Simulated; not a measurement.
# NiO2 (P-3m1): reference runs, part 2 of 2

Earlier steps stand in the parts before.

## (3) Single point, PBEsol, collinear spin, ferromagnetic start (atoms moved at random, drawn with an rms of 0.05 Å)

The input, input.yaml:

```yaml
crystal:
  lattice:
    - [2.798781865, 0.0, 0.0]
    - [-1.3993909325, 2.4238161948, 0.0]
    - [0.0, 0.0, 4.618273]
  atoms:
    - { symbol: Ni, position: [0.020512, 0.02533, 0.492864], spin: 1.0 }
    - { symbol: O, position: [0.327091, 0.678121, 0.291943] }
    - { symbol: O, position: [0.68161, 0.332384, 0.711944] }
hamiltonian:
  xc: pbesol
  pseudopotentials: { kind: paw }
magnetization:
  spin_polarized: true
kpoints:
  mp_grid: { grid: [11, 11, 6] }
scf:
  occupations: { method: fermi_dirac, width: 0.05 }
output:
  forces: true
  stress: true
  eigenvalues: true
```

Potentials or basis: built-in PAW.

Run with:

```bash
$ dft run input.yaml --threads 2 --pin off --max-ram 5632MiB --backend cpu --events-out ev --progress --plain --runs-dir out
```

What it wrote:

```text
Warning: RAYON_NUM_THREADS=2 ignored (pool sized by the plan → 2); use --threads N
Engine: dft, aarch64-unknown-linux-gnu
Pseudopotentials: kind: paw
Pseudopotential: Ni, paw, valence charge 18, recommended cutoff 420 eV (normal), Ni.paw
Pseudopotential: O, paw, valence charge 6, recommended cutoff 420 eV (normal), O.paw
Functional definition: PBEsol
  exchange = pbesol_x
  correlation = pbesol_c
Crystal: 3 atoms, lattice volume = 31.329 Å³
Basis set: ecut = 420 eV, 603 PW (Γ), exchange–correlation on 40×40×64 points (8 copies of the dense FFT grid, shifted against one another)
Bands: 20, of which v1, the nominal top of the filled ones, is band 15 counted from 1 (14 counted from 0)
Symmetry: 1 space group operations
Space group: P1 (ITA 1), of the structure as read, at distance tolerance 3.2e-5 Å
Magnetic group: BNS 1.1 (UNI 1), of the structure as read, at distance tolerance 3.2e-5 Å
k-points: 364 of 726 (time reversal used)
Non-local potential: Ni, projectors of the file, l = 0: 3, l = 1: 2, l = 2: 3, l = 3: 1
Non-local potential: O, projectors of the file, l = 0: 2, l = 1: 2, l = 2: 1
PAW form: soft (Blöchl's): semilocal exchange-correlation on the pseudo side does not see the compensation charge
PAW frozen core: Ni, regenerated for the run's functional, and the local potential with it (the file was generated under x = pbe(κ = 0.804, μ = 0.2195149727645171), c = pbe(β = 0.06672455060314922))
PAW frozen core: O, regenerated for the run's functional, and the local potential with it (the file was generated under x = pbe(κ = 0.804, μ = 0.2195149727645171), c = pbe(β = 0.06672455060314922))
PAW one-centre angular grid: Ni, 590 points (default); XC on 64 Gauss nodes
PAW one-centre angular grid: O, 110 points (default); XC on 64 Gauss nodes
Initial density: superposition of atomic densities (chi_scale 0.1, normalization cell, long waves kept (reshape's long-wave potential 0.20 eV rms))
Starting moments: Σ|m| = 1 μB on 1 of 3 sites
Initial wavefunctions: pseudopotential atomic-orbital guess
Functional: x = pbesol(κ = 0.804, μ = 0.12345679012345678), c = pbesol(β = 0.046)
SCF iter   1: F=—  HF=-6922.964573 eV  |F-HF|=—  |Δ(HF+E_count)|=         —  Δρ=1.66e-1 (↑5.58e-2 ↓1.66e-1)  dr2=9.57e0  dr2_m=1.81e0  M=0.000 μB ∫|m|=0.110 μB  β_m=0.30  ethr=3.10e-3  ⟨swp⟩=5.6  Hψ=62234  notcnv=0
Mixer restart at iter 1: flushing history
preconditioner: auto → none  [insulator: Δε(μ)=0.657 eV  Ē_g=14.051 eV  σ=0.050 eV  W_gap=1.00  n_scr=8 (ndim 8)  ℏωp=31.1 eV  f_vac=0.137  D(μ)=0.00/eV (n_scr^D=0)  ε∞_Penn≈5.9]
SCF iter   2: F=—  HF=-6924.998169 eV  |F-HF|=—  |Δ(HF+E_count)|=    2.03e0  Δρ=1.32e-1 (↑1.32e-1 ↓5.51e-2)  dr2=4.86e0  dr2_m=9.45e-1  M=0.000 μB ∫|m|=0.077 μB  β_m=0.26  ethr=3.10e-3  ⟨swp⟩=3.6  Hψ=39472  notcnv=0  defer=44
SCF iter   3: F=—  HF=-6923.447162 eV  |F-HF|=—  |Δ(HF+E_count)|=    1.55e0  Δρ=6.33e-2 (↑4.91e-2 ↓6.33e-2)  dr2=4.83e-1  dr2_m=6.66e-1  M=0.000 μB ∫|m|=0.078 μB  β_m=0.27  ethr=3.10e-3  ⟨swp⟩=3.2  Hψ=33178  notcnv=0  defer=7
SCF iter   4: F=—  HF=-6923.847666 eV  |F-HF|=—  |Δ(HF+E_count)|=   4.01e-1  Δρ=5.56e-2 (↑4.27e-2 ↓5.56e-2)  dr2=2.80e0  dr2_m=1.89e-1  M=0.000 μB ∫|m|=0.051 μB  β_m=0.25  ethr=1.61e-3  ⟨swp⟩=3.4  Hψ=30257  notcnv=0  defer=32
SCF iter   5: F=—  HF=-6923.718863 eV  |F-HF|=—  |Δ(HF+E_count)|=   1.29e-1  Δρ=8.15e-3 (↑3.47e-3 ↓8.15e-3)  dr2=1.80e-2  dr2_m=6.42e-3  M=0.000 μB ∫|m|=0.024 μB  β_m=0.36  ethr=1.61e-3  ⟨swp⟩=3.2  Hψ=27631  notcnv=0  defer=32
SCF iter   6: F=—  HF=-6923.726873 eV  |F-HF|=—  |Δ(HF+E_count)|=   8.01e-3  Δρ=3.42e-3 (↑3.42e-3 ↓2.44e-3)  dr2=8.65e-3  dr2_m=7.82e-4  M=-0.000 μB ∫|m|=0.014 μB  β_m=0.50  ethr=6.00e-5  ⟨swp⟩=2.6  Hψ=30245  notcnv=0  defer=20
SCF iter   7: F=—  HF=-6923.726552 eV  |F-HF|=—  |Δ(HF+E_count)|=   3.21e-4  Δρ=1.56e-3 (↑6.66e-4 ↓1.56e-3)  dr2=5.56e-4  dr2_m=1.58e-4  M=-0.000 μB ∫|m|=0.008 μB  β_m=0.66  ethr=2.88e-5  ⟨swp⟩=1.0  Hψ=14576  notcnv=0  defer=20
SCF iter   8: F=—  HF=-6923.726876 eV  |F-HF|=—  |Δ(HF+E_count)|=   3.24e-4  Δρ=5.73e-4 (↑1.98e-4 ↓5.73e-4)  dr2=1.14e-4  dr2_m=1.84e-5  M=-0.000 μB ∫|m|=0.003 μB  β_m=0.70  ethr=1.85e-6  ⟨swp⟩=2.5  Hψ=22189  notcnv=0  defer=20
SCF iter   9: F=—  HF=-6923.726881 eV  |F-HF|=—  |Δ(HF+E_count)|=   5.69e-6  Δρ=9.58e-5 (↑9.58e-5 ↓5.34e-5)  dr2=3.04e-6  dr2_m=8.85e-7  M=-0.000 μB ∫|m|=0.001 μB  β_m=0.65  ethr=3.78e-7  ⟨swp⟩=2.5  Hψ=20596  notcnv=0  defer=20
SCF iter  10: F=—  HF=-6923.726887 eV  |F-HF|=—  |Δ(HF+E_count)|=   5.36e-6  Δρ=7.49e-5 (↑7.49e-5 ↓4.43e-5)  dr2=3.34e-6  dr2_m=1.56e-7  M=-0.000 μB ∫|m|=0.000 μB  β_m=0.79  ethr=1.01e-8  ⟨swp⟩=2.2  Hψ=23728  notcnv=0  defer=20
SCF iter  11: F=—  HF=-6923.726887 eV  |F-HF|=—  |Δ(HF+E_count)|=   7.32e-7  Δρ=2.25e-5 (↑2.25e-5 ↓8.98e-6)  dr2=1.85e-7  dr2_m=3.47e-8  M=-0.000 μB ∫|m|=0.000 μB  β_m=0.89  ethr=1.01e-8  ⟨swp⟩=2.0  Hψ=17211  notcnv=0  defer=20
SCF iter  12: F=—  HF=-6923.726888 eV  |F-HF|=—  |Δ(HF+E_count)|=   1.54e-7  Δρ=8.35e-6 (↑8.35e-6 ↓6.91e-6)  dr2=5.78e-8  dr2_m=9.56e-10  M=0.000 μB ∫|m|=0.000 μB  β_m=0.72  ethr=6.18e-10  ⟨swp⟩=2.0  Hψ=21767  notcnv=0  defer=20
SCF iter  13: F=—  HF=-6923.726888 eV  |F-HF|=—  |Δ(HF+E_count)|=   7.98e-9  Δρ=1.68e-6 (↑1.47e-6 ↓1.68e-6)  dr2=3.86e-10  dr2_m=6.04e-10  M=0.000 μB ∫|m|=0.000 μB  β_m=0.86  ethr=1.93e-10  ⟨swp⟩=2.3  Hψ=21292  notcnv=0  defer=20
SCF iter  14: F=—  HF=-6923.726888 eV  |F-HF|=—  |Δ(HF+E_count)|=  4.82e-10  Δρ=1.25e-6 (↑8.92e-7 ↓1.25e-6)  dr2=8.91e-10  dr2_m=9.59e-11  M=0.000 μB ∫|m|=0.000 μB  β_m=0.85  ethr=1.29e-12  ⟨swp⟩=2.1  Hψ=23404  notcnv=0  defer=20
SCF iter  15: F=-6923.726888 eV  HF=-6923.726888 eV  |F-HF|=1.01e-9  |Δ(HF+E_count)|=  5.55e-11  Δρ=9.85e-7 (↑9.85e-7 ↓6.55e-7)  dr2=1.06e-9  dr2_m=9.73e-12  M=0.000 μB ∫|m|=0.000 μB  ethr=1.29e-12  ⟨swp⟩=1.2  Hψ=39482  notcnv=0
SCF 1 converged in 15 iterations: F = -6923.726888 eV  dr2 = 1.06e-9
WARN: the starting moments were not kept: the SCF closed with an absolute magnetisation of 4.3e-6 μB, where they sum to 1 μB in size (1 site). That is at most 0.1 of that sum. Measured as dr2_m measures the in/out step, that magnetisation stands 1.1e-11 eV from none, at or under the dr2_threshold of 1.0e-7 eV: it is no larger than a step whose dr2_m would equal this threshold. The system may hold no moment; this SCF shows only that its start led to no more than that. To try another start: raise the starting moments (crystal.atoms[].spin, magnetization.per_species, magnetization.initial_magnetization, or on a non-collinear deck that types none of these the spinor_matrix: blocks that start its atoms; where the total moment is fixed, keep their sum and leave initial_magnetization as it is; typed ones take the place of any that the run laid by itself, positive ones on a crystal's lanthanoids without a Hubbard term where scf.initial_density.shell_occupations: [] is typed) or, if the notice of its spin-set hold's release reads "site moments contracting" or "site moments show no strong build", lengthen the hold (scf.mixing.spin_hold: { on: { confirm: 4 } }). Each may lead to a state that holds a moment. A second SCF, from the converged charge density, with the starting moments and any scf.initial_density.shell_occupations laid on it anew, would have followed, and was not run: the deck does not ask for one (magnetization.retry_lost_moments is false, the default). To let it run, set magnetization.retry_lost_moments: true and run the deck again, where that key's refused combinations let it; where memory then withholds it, that run's warning says so.
SCF converged after 15 iterations
Magnetization: 0.0000 μB (15.0000 up, 15.0000 down)
Absolute magnetization: 0.0000 μB (∫|ρ↑−ρ↓|, with the PAW one-centre terms)
Spin contamination: 0.0000 ħ² per cell (⟨S²⟩ above its minimum at these occupations)
Per-site moments (μB) at R_I (Å): [(1.7282320156928833e-7, 0.7569785071851413), (1.5858239127383464e-6, 0.7569785071851413), (-1.797980292978008e-6, 0.76917888163814)]
Free energy (F): -6923.726888 eV
Harris-Foulkes:  -6923.726888 eV  (|F-HF|=1.01e-9)
Internal energy: -6923.726877 eV  (E = F + TS)
E sigma→0 (E₀):  -6923.726882 eV
Entropy (-TS):   -0.000011 eV (-0.004 meV/atom)
Fermi energy:    7.661949 eV
--- Per-component energies (eV) ---
  E_band       = -503.567978
  E_kinetic    = 621.763876
  E_local      = -6012.837903  (includes V_loc(G=0)·N_el)
  E_nonlocal   = 723.800426
  E_hartree    = 2515.712461
  E_xc         = -228.319920
  E_vxc        = -293.804766  (∫ρ·V_xc dr)
  E_paw        = -1887.871313  (= ΣΔE_a)
  E_vpaw       = -573.920080  (= ΣTr[D̂ρ^β])
  E_aug_tail   = 0.004848  (compensation charges beyond the density's cutoff)
  E_ewald      = -2656.247217
  E_core_change = 0.267865  (= ΣΔE_core)
  E_smearing   = -0.000011  (= −TS)
  E_closure    = 0.000000  (closes the sum)
  Σ components = -6923.726888   (vs F -6923.726888, Δ=0.00e0)
--- Forces (eV/Å), atoms counted from 1 ---
  atom   1  Ni    -0.41730011    -0.98806433     1.24593972
  atom   2  O      0.69224997     0.37442066     0.08159319
  atom   3  O     -0.27495068     0.61364435    -1.32749917
  max |Σ_I F_I| component: 3.37e-5 eV/Å
--- Stress (GPa, compression-positive) ---
       -5.513163      -1.589373      -4.655193
       -1.589373      -5.808202       1.377074
       -4.655193       1.377074      -6.739394
  P = ⅓ Tr σ = -6.0203 GPa (-60.203 kbar)
--- Band table (eV; the first three rows and the last of 728) ---
  k-point 0 ↑: bands = ["-96.6671", "-57.2711", "-57.1904", "-57.0024", "-12.2882", "-9.9076", "1.3470", "1.7472", "1.8836", "5.0183", "5.0863", "6.1594", "6.3018", "6.4487", "6.8119", "9.2089", "9.4513", "14.6828", "18.1069", "21.9546"]
  k-point 1 ↑: bands = ["-96.6671", "-57.2711", "-57.1904", "-57.0024", "-12.2594", "-9.9587", "1.4989", "1.7514", "1.8875", "5.0169", "5.0847", "6.0278", "6.1618", "6.3263", "6.9477", "9.2193", "9.4604", "15.0154", "18.0187", "21.7941"]
  k-point 2 ↑: bands = ["-96.6671", "-57.2711", "-57.1904", "-57.0024", "-12.1983", "-10.0639", "1.7342", "1.8504", "1.9219", "5.0142", "5.0793", "5.4398", "6.1425", "6.2956", "7.0464", "9.2414", "9.4796", "15.8448", "17.6498", "21.5059"]
  k-point 363 ↓: bands = ["-96.6627", "-57.2925", "-57.2281", "-56.9956", "-10.6939", "-10.0855", "0.9914", "2.0381", "2.6623", "3.3319", "4.0793", "5.0426", "5.7231", "5.9422", "6.4808", "8.7078", "9.1620", "18.8278", "20.6420", "21.9133"]
```

Wall time 33 s (2 threads of Arm Neoverse V2, shared host); peak memory 0.67 GiB.

What came out:

| Quantity | Value |
| --- | --- |
| Free energy | -6923.7269 eV |
| Pressure | -6.0 GPa |
| Largest force | 1.644 eV/Å |
| Band gap on the k mesh | 0.79 eV, indirect (least direct gap 1.06 eV) |
| Net moment | 0.00 μB per cell |
| Absolute moment | 0.00 μB per cell |

Forces in eV/Å, atoms in the order of the input:
```
Ni  -0.417 -0.988  1.246
O    0.692  0.374  0.082
O   -0.275  0.614 -1.327
```

Levels at points of the mesh, in eV from the valence-band top:
Spin up:
```csv
k point,band 12,band 13,band 14,band 15,band 16,band 17,band 18,band 19
"(0.00, 0.00, 0.00)",-1.08,-0.93,-0.79,-0.42,1.97,2.21,7.45,10.87
"(0.00, 0.00, -0.50)",-2.08,-1.10,-0.95,-0.16,2.02,2.25,9.43,9.80
```
Spin down:
| k point | band 11 | band 12 | band 13 | band 14 | band 15 | band 16 | band 17 | band 18 | band 19 | band 20 |
| --- | --- | --- | --- | --- | --- | --- | --- | --- | --- | --- |
| (0.00, 0.00, 0.00) | -2.15 | -1.08 | -0.93 | -0.79 | -0.42 | 1.97 | 2.21 | 7.45 | 10.87 | 14.72 |
| (0.00, 0.00, -0.50) | -2.18 | -2.08 | -1.10 | -0.95 | -0.16 | 2.02 | 2.25 | 9.43 | 9.80 | 14.15 |

Caveat: odd divisions of the mesh miss points on the zone boundary, where band edges often lie, so the gap on the mesh can be too wide; the pressure holds a Pulay correction of +0.9 GPa for the finite cutoff; the PAW data sets come from PBE, with cores solved anew for the run's functional, which leaves a small shift of forces and pressure; the starting moments weren't kept. A k mesh can miss the band edges.
